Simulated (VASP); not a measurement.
# SrAlSi (P-6m2) in VASP: settings compared, part 2 of 2

VASP 6.6.1. The steps go on from the part before.

### 4 Relaxation of cell and atoms, PBE

File INCAR:

```
ALGO = Normal
EDIFF = 1E-6
EDIFFG = -0.01
ENCUT = 300
GGA = PE
IBRION = 2
ISIF = 3
ISMEAR = 1
LASPH = True
LCHARG = False
LREAL = False
LWAVE = False
NELM = 80
NSW = 90
PREC = Accurate
SIGMA = 0.1
```

File KPOINTS:

```
k-points
0
Gamma
  6 6 4
```

File POSCAR:

```
SrAlSi
1.0
    4.2497802178      0.0000000000      0.0000000000
   -2.1248901089      3.6804176291      0.0000000000
    0.0000000000      0.0000000000      4.7794960900
Sr Al Si
1 1 1
Direct
    0.0000000000      0.0000000000      0.0000000000
    0.6666666700      0.3333333300      0.5000000000
    0.3333333300      0.6666666700      0.5000000000
```

Potentials or basis: VASP PAW PBE potentials, release 64 (Sr_sv, Al, Si).

Run with:

```bash
> cat potpaw_PBE.64/Sr_sv/POTCAR potpaw_PBE.64/Al/POTCAR potpaw_PBE.64/Si/POTCAR > POTCAR
> mpirun -np 1 vasp_std > vasp.out
```

OUTCAR:

```text
EDIFF = 1E-6
   EDIFFG = -0.01
   ENCUT = 300
   GGA = PE
   IBRION = 2
   ISIF = 3
   ISMEAR = 1
   LASPH = True
   LREAL = False
   NELM = 80
   NSW = 90
   PREC = Accurate

 ion  position               nearest neighbor table
   1  0.000  0.000  0.000-   2 3.43   3 3.43   2 3.43   3 3.43   3 3.43   3 3.43   2 3.43   2 3.43
                             2 3.43   2 3.43   3 3.43   3 3.43
   2  0.667  0.333  0.500-   3 2.45   3 2.45   3 2.45   1 3.43   1 3.43   1 3.43   1 3.43   1 3.43
                             1 3.43
   3  0.333  0.667  0.500-   2 2.45   2 2.45   2 2.45   1 3.43   1 3.43   1 3.43   1 3.43   1 3.43
                             1 3.43

  LATTYP: Found a hexagonal cell.
 ALAT       =     4.2497802178
 C/A-ratio  =     1.1246454746

  Lattice vectors:

 A1 = (   4.2497802178,   0.0000000000,   0.0000000000)
 A2 = (  -2.1248901089,   3.6804176291,   0.0000000000)
 A3 = (   0.0000000000,   0.0000000000,   4.7794960900)

Analysis of symmetry for initial positions (statically):
=====================================================================
 Subroutine PRICEL returns:
 Original cell was already a primitive cell.

 Routine SETGRP: Setting up the symmetry group for a
 hexagonal supercell.

 Subroutine GETGRP returns: Found 12 space group operations
 (whereof 12 operations were pure point group operations)
 out of a pool of 24 trial point group operations.

The static configuration has the point symmetry D_3h.

Analysis of symmetry for dynamics (positions and initial velocities):
=====================================================================
 Subroutine PRICEL returns:
 Original cell was already a primitive cell.

 Routine SETGRP: Setting up the symmetry group for a
 hexagonal supercell.

 Subroutine GETGRP returns: Found 12 space group operations
 (whereof 12 operations were pure point group operations)
 out of a pool of 24 trial point group operations.

The dynamic configuration has the point symmetry D_3h.

 Subroutine INISYM returns: Found 12 space group operations
 (whereof 12 operations are pure point group operations),
 and found     1 'primitive' translations

----------------------------------------------------------------------------------------

                                     Primitive cell

  volume of cell :      74.7559

  direct lattice vectors                    reciprocal lattice vectors
     4.249780218  0.000000000  0.000000000     0.235306286  0.135854148  0.000000000
    -2.124890109  3.680417629  0.000000000     0.000000000  0.271708295  0.000000000
     0.000000000  0.000000000  4.779496090     0.000000000  0.000000000  0.209227078

  length of vectors
     4.249780218  4.249780218  4.779496090     0.271708295  0.271708295  0.209227078

  position of ions in fractional coordinates (direct lattice)
     0.000000000  0.000000000  0.000000000
     0.666666670  0.333333330  0.500000000
     0.333333330  0.666666670  0.500000000

  ion indices of the primitive-cell ions
   primitive index   ion index
                 1           1
                 2           2
                 3           3

----------------------------------------------------------------------------------------

 KPOINTS: k-points

Automatic generation of k-mesh.
 Grid dimensions read from file:
 generate k-points for:    6    6    4

 Generating k-lattice:

  Cartesian coordinates                     Fractional coordinates (reciprocal lattice)
     0.039217714  0.022642358  0.000000000     0.166666667  0.000000000  0.000000000
     0.000000000  0.045284716  0.000000000     0.000000000  0.166666667  0.000000000
     0.000000000  0.000000000  0.052306769     0.000000000  0.000000000  0.250000000

  Length of vectors
     0.045284716  0.045284716  0.052306769

  Shift w.r.t. Gamma in fractional coordinates (k-lattice)
     0.000000000  0.000000000  0.000000000

 Subroutine IBZKPT returns following result:
 ===========================================

 Found     21 irreducible k-points:

 Following reciprocal coordinates:
            Coordinates               Weight
  0.000000  0.000000  0.000000      1.000000
  0.166667  0.000000  0.000000      6.000000
  0.333333  0.000000  0.000000      6.000000
  0.500000  0.000000  0.000000      3.000000
  0.166667  0.166667  0.000000      6.000000
  0.333333  0.166667  0.000000     12.000000
[... 13 lines left out ...]
  0.333333  0.166667  0.500000     12.000000
  0.333333  0.333333  0.500000      2.000000
   k-points           NKPTS =     21   k-points in BZ     NKDIM =     21   number of bands    NBANDS=     12
   number of dos      NEDOS =    301   number of ions     NIONS =      3
   total plane-waves  NPLWV =  16128
   dimension x,y,z NGX =    24 NGY =   24 NGZ =   28
   dimension x,y,z NGXF=    48 NGYF=   48 NGZF=   56
   ions per type =               1   1   1
   NGX,Y,Z   is equivalent  to a cutoff of   9.39,  9.39,  9.74 a.u.
   NGXF,Y,Z  is equivalent  to a cutoff of  18.78, 18.78, 19.48 a.u.
 SYSTEM =  unknown system
   PREC   = accura    normal or accurate (medium, high low for compatibility)
   ISTART =      0    job   : 0-new  1-cont  2-samecut
   ICHARG =      2    charge: 1-file 2-atom 10-const
   ISPIN  =      1    spin polarized calculation?
   LNONCOLLINEAR =      F non collinear calculations
   LSORBIT =      F    spin-orbit coupling
   LASPH  =      T    aspherical Exc in radial PAW
   ENCUT  =  300.0 eV  22.05 Ry    4.70 a.u.   6.00  6.00  6.75*2*pi/ulx,y,z
   NELM   =     80;   NELMIN=  2; NELMDL= -5     # of ELM steps
   EDIFF  = 0.1E-05   stopping-criterion for ELM
   LREAL  =      F    real-space projection
   EDIFFG = -.1E-01   stopping-criterion for IOM
   NSW    =     90    number of steps for IOM
   IBRION =      2    ionic relax: 0-MD 1-quasi-New 2-CG
   NFREE  =      1    steps in history (QN), initial steepest desc. (CG)
   ISIF   =      3    stress and relaxation
   ISYM   =      2    0-nonsym 1-usesym 2-fastsym
   POTIM  = 0.5000    time-step for ionic-motion
   TEBEG  =    0.0;   TEEND  =   0.0 temperature during run
   PSTRESS=    0.0 pullay stress
   NELECT =      17.0000    total number of electrons
   NUPDOWN=      -1.0000    fix difference up-down
   EMIN   =  10.00;   EMAX   =-10.00  energy-range for DOS
   EFERMI =   0.00;   METHOD = LEGACY
   ISMEAR =     1;   SIGMA  =   0.10  broadening in eV -4-tet -1-fermi 0-gaus
   EFERMI_NEDOS =   21; number of points for ismear=-14 and -15
   IALGO  =     38    algorithm
   IMIX   =      4    mixing-type and parameters
     AMIX     =   0.40;   BMIX     =  1.00
     AMIX_MAG =   1.60;   BMIX_MAG =  1.00
  volume/ion in A,a.u.               =      24.92       168.16
  Fermi-wavevector in a.u.,A,eV,Ry     =   0.999254  1.888316 13.585535  0.998509
  Thomas-Fermi vector in A             =   2.131532
   LORBIT       =      0    0 simple, 1 ext, 2 COOP (PROOUT), +10 PAW based schemes
   GGA     = PE    functional components
   LHFCALC =     F    Hartree Fock is set to
   AEXX    =    0.0000 exact exchange contribution
   IVDW    =     0    specifies the selected vdW correction
   LEPSILON=     F    determine dielectric tensor
   LRPA    =     F    only Hartree local field effects (RPA)
 conjugate gradient relaxation of ions
 non-spin polarized calculation
 Methfessel and Paxton  Order N= 1 SIGMA  =   0.10
  energy-cutoff  :      300.00
  volume of cell :       74.76
 maximum number of plane-waves:       906
   NGX = 13   NGY = 13   NGZ = 13

--------------------------------------- Ionic step        1  -------------------------------------------

 number of electron      16.9999999 magnetization

 Free energy of the ion-electron system (eV)
  ---------------------------------------------------
  ext. energy  EPLUGINS =         0.00000000
  ---------------------------------------------------
  free energy    TOTEN  =       -11.99713159 eV

  energy without entropy =      -11.99699749  energy(sigma->0) =      -11.99708689

------------------------ aborting loop because EDIFF is reached ----------------------------------------

  FORCE on cell =-STRESS in cart. coord.  units (eV):
  Direction    XX          YY          ZZ          XY          YZ          ZX
  --------------------------------------------------------------------------------------
  -------------------------------------------------------------------------------------
  Total        0.2719462      0.2719462     -0.1922610      0.0000000      0.0000000      0.0000000
  in kB        5.8283795      5.8283795     -4.1205584      0.0000000      0.0000000      0.0000000
  external PRESSURE =       2.5120669 kB  Pullay stress =       0.0000000 kB
[... 133 lines left out ...]
  energy  without entropy=      -11.9995813204  energy(sigma->0) =      -11.99918924

--------------------------------------- Ionic step        5  -------------------------------------------

 number of electron      17.0000002 magnetization

 Free energy of the ion-electron system (eV)
  ---------------------------------------------------
  ext. energy  EPLUGINS =         0.00000000
  ---------------------------------------------------
  free energy    TOTEN  =       -11.99902449 eV

  energy without entropy =      -11.99968284  energy(sigma->0) =      -11.99924394

 E-fermi :   4.4886     XC(G=0):  -9.1776

 val. band max:        4.3811175536   @ k =   0.3333   0.0000   0.5000
 cond. band min:       4.5039501284   @ k =   0.3333   0.0000   0.2500
 fundamental gap:      0.1228325748
 Fermi energy:         4.4885927602

 k-point     1 :       0.0000    0.0000    0.0000
  band No.  band energies     occupation
      1     -30.7756      2.00000
      2     -12.8787      2.00000
      3     -12.7290      2.00000
      4     -12.7290      2.00000
      5      -5.0791      2.00000
      6       2.9200      2.00000
      7       3.2487      2.00000
      8       3.2487      2.00000
      9       4.2596      2.00562
     10       5.4268     -0.00000
     11       7.0230      0.00000
     12       7.0230      0.00000
[... 328 lines left out ...]
  FREE ENERGIE OF THE ION-ELECTRON SYSTEM (eV)
  ---------------------------------------------------
  free  energy   TOTEN  =       -11.9990244925 eV

  energy  without entropy=      -11.9996828377  energy(sigma->0) =      -11.99924394

 reached required accuracy - stopping structural energy minimisation
```

OSZICAR:

```text
N       E                     dE             d eps       ncg     rms          rms(c)
DAV:   1     0.433129971592E+02    0.43313E+02   -0.52416E+03   504   0.779E+02
DAV:   2    -0.949144634805E+01   -0.52804E+02   -0.50240E+02   584   0.169E+02
DAV:   3    -0.121051627696E+02   -0.26137E+01   -0.25851E+01   740   0.337E+01
[... 34 lines left out ...]
DAV:   2    -0.119990695524E+02    0.10070E-03   -0.29455E-04   656   0.132E-01    0.466E-02
DAV:   3    -0.119990180735E+02    0.51479E-04   -0.14473E-04   864   0.820E-02    0.336E-02
DAV:   4    -0.119990219249E+02   -0.38514E-05   -0.43740E-06   592   0.161E-02    0.166E-02
DAV:   5    -0.119990241066E+02   -0.21817E-05   -0.66042E-06   780   0.146E-02    0.316E-03
DAV:   6    -0.119990244925E+02   -0.38587E-06   -0.15488E-07   276   0.308E-03
   5 F= -.11999024E+02 E0= -.11999244E+02  d E =-.422864E-03
```

Run time: 10 s. Hardware: 1 thread of Intel Xeon 6975P-C (Granite Rapids), shared host; peak memory 0.15 GiB.

What came out:

- Free energy: -11.9990 eV
- Relaxed volume: 24.93 Å³/atom
- Relaxed cell: a = 4.268 Å, b = 4.268 Å, c = 4.742 Å, α = 90.00°, β = 90.00°, γ = 120.00°
- Space group after relaxing (to 0.05 Å): P-6m2 (No. 187)
- Energy gained by relaxing: 0.6 meV/atom
- Ionic steps: 5
- Pressure after relaxing: 0.0 GPa
- Band gap on the k mesh: none (metal or under the smearing width)

The path:
| step | energy change (eV) | largest force (eV/Å) | pressure (GPa) | volume (Å³) |
| --- | --- | --- | --- | --- |
| 1 | 0.0000 | 0.0000 | 0.25 | 74.76 |
| 2 | -0.0015 | 0.0000 | -0.22 | 75.18 |
| 3 | -0.0015 | 0.0000 | -0.22 | 75.17 |
| 4 | -0.0019 | 0.0000 | -0.07 | 74.90 |
| 5 | -0.0019 | 0.0000 | -0.01 | 74.80 |

Final structure:
```xyz
3
Lattice="4.2677 0.0000 0.0000 -2.1338 3.6959 0.0000 0.0000 0.0000 4.7422" Properties=species:S:1:pos:R:3 pbc="T T T"
Sr    0.0000    0.0000    0.0000
Al    2.1338    1.2320    2.3711
Si    0.0000    2.4639    2.3711
```

Levels at points of the mesh, in eV from the Fermi level:
```
           k point  band 4  band 5  band 6  band 7  band 8  band 9  band 10  band 11  band 12
(0.00, 0.00, 0.00)  -17.22   -9.57   -1.57   -1.24   -1.24   -0.23     0.94     2.53     2.53
(0.50, 0.00, 0.00)  -17.26   -7.80   -5.88   -2.03   -1.32   -0.48     1.55     2.89     3.11
(0.00, 0.00, 0.50)  -17.21   -8.99   -4.03   -0.89   -0.89    1.36     1.36     1.47     2.66
(0.50, 0.00, 0.50)  -17.25   -7.86   -5.39   -2.37   -1.76   -1.09     0.94     3.85     5.05
```

Caveat: the cutoff is under 1.25 times the usual one of these potentials, so pressure, stress and relaxed cells hold a basis-set (Pulay) error.

### 5 Relaxation of cell and atoms, PBE

INCAR, as its differences from that of step 4:

```diff
@@ -1,4 +1,4 @@
 ALGO = Normal
-EDIFF = 1E-6
-EDIFFG = -0.01
+EDIFF = 1E-7
+EDIFFG = -0.005
 ENCUT = 300
```

KPOINTS is that of step 4.

File POSCAR:

```
SrAlSi                                  
1.0
    4.2676679230      0.0000000000     -0.0000000000
   -2.1338339615      3.6959088363     -0.0000000000
    0.0000000000      0.0000000000      4.7422035577
  Sr              Al              Si            
     1     1     1
Direct
     0.0000000000000000    0.0000000000000000    0.0000000000000000
     0.6666666699999979    0.3333333300000021    0.5000000000000000
     0.3333333300000021    0.6666666699999979    0.5000000000000000
```

Potentials or basis: VASP PAW PBE potentials, release 64 (Sr_sv, Al, Si).

Run with:

```bash
> cat potpaw_PBE.64/Sr_sv/POTCAR potpaw_PBE.64/Al/POTCAR potpaw_PBE.64/Si/POTCAR > POTCAR
> mpirun -np 1 vasp_std > vasp.out
```

OUTCAR:

```text
EDIFF = 1E-7
   EDIFFG = -0.005
   ENCUT = 300
   GGA = PE
   IBRION = 2
   ISIF = 3
   ISMEAR = 1
   LASPH = True
   LREAL = False
   NELM = 80
   NSW = 90
   PREC = Accurate

 ion  position               nearest neighbor table
   1  0.000  0.000  0.000-   2 3.42   3 3.42   2 3.42   3 3.42   2 3.42   2 3.42   3 3.42   3 3.42
                             2 3.42   2 3.42   3 3.42   3 3.42
   2  0.667  0.333  0.500-   3 2.46   3 2.46   3 2.46   1 3.42   1 3.42   1 3.42   1 3.42   1 3.42
                             1 3.42
   3  0.333  0.667  0.500-   2 2.46   2 2.46   2 2.46   1 3.42   1 3.42   1 3.42   1 3.42   1 3.42
                             1 3.42

  LATTYP: Found a hexagonal cell.
[... 510 lines left out ...]
  -------------------------------------------------------------------------------------
  Total       -0.0081607     -0.0081607     -0.0025804      0.0000000      0.0000000      0.0000000
  in kB       -0.1748011     -0.1748011     -0.0552728      0.0000000      0.0000000      0.0000000
  external PRESSURE =      -0.1349583 kB  Pullay stress =       0.0000000 kB

 VOLUME and BASIS-vectors are now :
 -----------------------------------------------------------------------------
  energy-cutoff  :      300.00
  volume of cell :       74.80
      direct lattice vectors                 reciprocal lattice vectors
     4.267667923  0.000000000  0.000000000     0.234320012  0.135284722  0.000000000
    -2.133833962  3.695908836  0.000000000     0.000000000  0.270569444  0.000000000
     0.000000000  0.000000000  4.742203558     0.000000000  0.000000000  0.210872433

 POSITION                                       TOTAL-FORCE (eV/Angst)
 -----------------------------------------------------------------------------------
      0.00000      0.00000      0.00000         0.000000     -0.000000      0.000000
      2.13383      1.23197      2.37110         0.000000     -0.000000      0.000000
     -0.00000      2.46394      2.37110        -0.000000      0.000000      0.000000
 -----------------------------------------------------------------------------------
    total drift:                                0.000003     -0.000002     -0.000000

  FREE ENERGIE OF THE ION-ELECTRON SYSTEM (eV)
  ---------------------------------------------------
  free  energy   TOTEN  =       -11.9991760448 eV

  energy  without entropy=      -11.9998389207  energy(sigma->0) =      -11.99939700

 reached required accuracy - stopping structural energy minimisation
```

Run time: 3.9 s. Hardware: 1 thread of Intel Xeon 6975P-C (Granite Rapids), shared host; peak memory 0.15 GiB.

Results:

| Item | Value |
| --- | --- |
| Free energy | -11.9992 eV |
| Pressure after relaxing | 0.0 GPa |
| Band gap on the k mesh | none (metal or under the smearing width) |

Final structure:
```yaml
crystal:
  lattice:
    - [4.26767, 0.00000, 0.00000]
    - [-2.13383, 3.69591, 0.00000]
    - [0.00000, 0.00000, 4.74220]
  atoms:
    - { symbol: Sr, position: [0.00000, 0.00000, 0.00000] }
    - { symbol: Al, position: [0.66667, 0.33333, 0.50000] }
    - { symbol: Si, position: [0.33333, 0.66667, 0.50000] }
```

Caveat: the cutoff is under 1.25 times the usual one of these potentials, so pressure, stress and relaxed cells hold a basis-set (Pulay) error; the relaxation stopped at its first step, so nothing moved.
